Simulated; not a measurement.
SnF3 (started from an entry of an open crystallographic database) at its r2SCAN+rVV10 geometry, run in a PAW code at 2 levels of theory. Non-magnetic throughout; all numbers are computed.

The PBE+SOC input:
```yaml
crystal:
  lattice:
    - [0.0, 4.3364223892, 4.3364223892]
    - [4.3364223892, 0.0, 4.3364223892]
    - [4.3364223892, 4.3364223892, 0.0]
  atoms:
    - { symbol: Sn, position: [0.0, 0.0, 0.0] }
    - { symbol: Sn, position: [0.5, 0.5, 0.5] }
    - { symbol: F, position: [0.7278737889, 0.2721262111, 0.2721262111] }
    - { symbol: F, position: [0.2721262111, 0.7278737889, 0.2721262111] }
    - { symbol: F, position: [0.2721262111, 0.7278737889, 0.7278737889] }
    - { symbol: F, position: [0.7278737889, 0.2721262111, 0.7278737889] }
    - { symbol: F, position: [0.2721262111, 0.2721262111, 0.7278737889] }
    - { symbol: F, position: [0.7278737889, 0.7278737889, 0.2721262111] }
kpoints:
  mp_grid: { grid: [6, 6, 6] }
  band_path:
    path:
      - [0.0, 0.0, 0.0]
      - [0.5, 0.0, 0.5]
      - [0.625, 0.25, 0.625]
      - [0.375, 0.375, 0.75]
      - [0.5, 0.5, 0.5]
      - [0.5, 0.25, 0.75]
    npoints: 1
hamiltonian:
  xc: pbe
scf:
  occupations: { method: fixed }
  n_extra_bands: 12
magnetization:
  noncollinear: true
  spin_orbit: true
output:
  forces: true
  stress: true
  eigenvalues: true
```

Main results, then, where recorded, the levels near the gap in eV from the Fermi energy (columns number the bands from 0), one row a point of the path (Γ, X, U, K, L, W):
```
Crystal: 8 atoms, lattice volume = 163.089 Å³
Symmetry: 48 space group operations + 48 with time reversal
Magnetic group: BNS 225.117 (UNI 1619)
```
```
Basis set: ecut = 420 eV, 3143 PW (Γ)
k-points: 16 of 216
SCF converged after 9 iterations
Free energy (F): -16905.469046 eV
Fermi energy:    1.429089 eV
--- Forces (eV/Å), atoms counted from 1 ---
  atom   1  Sn      0.00000      0.00000      0.00000
  atom   2  Sn      0.00000      0.00000      0.00000
  atom   3  F     -0.38914      0.00000      0.00000
  atom   4  F       0.00000    -0.38914      0.00000
  atom   5  F       0.38914      0.00000      0.00000
  atom   6  F       0.00000      0.38914      0.00000
  atom   7  F       0.00000      0.00000    -0.38914
  atom   8  F       0.00000      0.00000      0.38914
--- Stress (GPa, compression-positive) ---
        3.341651       0.000000       0.000000
        0.000000       3.341651       0.000000
        0.000000       0.000000       3.341651
  P = ⅓ Tr σ = 3.3417 GPa (33.417 kbar)
```
```tsv
band_62	band_63	band_64	band_65	band_66	band_67	band_68	band_69	band_70	band_71	band_72	band_73	band_74	band_75
-2.563	-2.563	-2.531	-2.531	-2.531	-2.531	-2.331	-2.331	4.918	4.918	5.155	5.155	5.608	5.608
-2.849	-2.849	-2.827	-2.827	-2.544	-2.544	0.000	0.000	4.486	4.486	5.155	5.155	5.531	5.531
-2.817	-2.817	-2.762	-2.762	-2.609	-2.609	-0.046	-0.046	3.712	3.712	5.345	5.345	5.832	5.832
-2.817	-2.817	-2.762	-2.762	-2.609	-2.609	-0.046	-0.046	3.712	3.712	5.345	5.345	5.832	5.832
-2.719	-2.719	-2.690	-2.690	-2.651	-2.651	-0.556	-0.556	2.905	2.905	5.903	5.903	6.330	6.330
-2.839	-2.839	-2.686	-2.686	-2.671	-2.671	-0.002	-0.002	3.754	3.754	5.295	5.295	5.579	5.579
```

The PBE+SOC gap is indirect, 2.91 eV (X to L), below the direct gap of 3.46 eV at L.

r2SCAN. Against the first input these blocks differ (the band path and keys that only write files left aside):
```yaml
hamiltonian:
  xc: r2scan
scf:
  occupations: { method: fixed }
  n_extra_bands: 6
```
(magnetization left out)

```
Basis set: ecut = 500 eV, 4111 PW (Γ)
k-points: 16 of 216
SCF converged after 6 iterations
Free energy (F): -16938.961980 eV
Fermi energy:    1.286990 eV
--- Forces (eV/Å), atoms counted from 1 ---
  atom   1  Sn      0.00000      0.00000      0.00000
  atom   2  Sn      0.00000      0.00000      0.00000
  atom   3  F       0.00663      0.00000      0.00000
  atom   4  F       0.00000      0.00663      0.00000
  atom   5  F     -0.00663      0.00000      0.00000
  atom   6  F       0.00000    -0.00663      0.00000
  atom   7  F       0.00000      0.00000      0.00663
  atom   8  F       0.00000      0.00000    -0.00663
--- Stress (GPa, compression-positive) ---
        0.557094       0.000000       0.000000
        0.000000       0.557094       0.000000
        0.000000       0.000000       0.557094
  P = ⅓ Tr σ = 0.5571 GPa (5.571 kbar)
```
```tsv
band_31	band_32	band_33	band_34	band_35	band_36	band_37
-2.999	-2.999	-2.999	-2.170	5.531	5.794	5.794
-3.290	-3.290	-3.001	0.000	4.927	5.687	5.922
-3.266	-3.219	-3.066	-0.044	4.132	5.746	6.200
-3.266	-3.219	-3.066	-0.044	4.132	5.746	6.200
-3.155	-3.155	-3.109	-0.528	3.307	6.507	6.507
-3.290	-3.134	-3.134	-0.002	4.179	5.799	5.799
```

The r2SCAN gap is indirect, 3.31 eV (X to L), below the direct gap of 3.83 eV at L. The mean pressure is +0.56 GPa (compression positive), so r2SCAN would enlarge the cell's volume.

Totals of different functionals, or with and without spin-orbit coupling, can't be compared.

Only the levels marked +SOC include spin-orbit coupling.
